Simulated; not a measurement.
A crystal relaxed with r2SCAN in a PAW code has space group P2_12_12 (No. 18) and a = 5.007 Å, b = 5.251 Å, c = 4.959 Å.

```json
{"atom": "Hf", "site": "4c", "x": "0.2657", "y": "0.2819", "z": "0.7282"}
{"atom": "Xx", "site": "2a", "x": "0.5000", "y": "0.5000", "z": "0.4340"}
{"atom": "Xx", "site": "2b", "x": "0.5000", "y": "0.0000", "z": "0.5325"}
{"atom": "Xx", "site": "4c", "x": "0.2826", "y": "0.6447", "z": "0.8987"}
```

r2SCAN gives a direct gap of 4.73 eV at Z. The lowest empty level at Γ lies only 7 meV higher, so the place of the conduction bottom isn't settled. With HSE06 the valence top lies at Z and the conduction bottom at Γ, 5.77 eV higher; the smallest vertical gap, at Z, is 5.84 eV. Meshes: r2SCAN 6×6×6, HSE06 4×4×4. r2SCAN's ε∞ is 4.6, 5.0 and 5.0 along x, y and z.

**Question.** Which element is Xx?
A. Te
B. O
C. S
D. Se

**Answer.** B. Xx is O: HfO2 (P2_12_12) from a database of computed structures. Around Hf lie 7 O at 2.00–2.45 Å; around O lie 4 Hf at 2.15–2.19 Å; around O lie 4 Hf at 2.12–2.18 Å; around O lie 3 Hf at 2.00–2.45 Å.

Spin-unpolarised throughout; all numbers are computed.

Spin-orbit coupling is left out.

The meshes of the hybrids are coarse, so their gaps aren't converged to the digits shown.

For a response run the program warns that the ground state's bands aren't all converged, so ε∞ carries an extra error.

Time and hardware: 7 timed runs behind this (inputs of 12 atoms) took 18 s to 1.9 min of wall time each (median 56 s), on one NVIDIA H100 GPU, with 2 threads of AMD EPYC 7R13 (Zen 3). For example: r2SCAN single point, 18 s; r2SCAN relaxation, 56 s; HSE06 single point, 1.9 min. Each time covers all that its run computed. The hosts were shared, so the times are rough. The program was a development build.
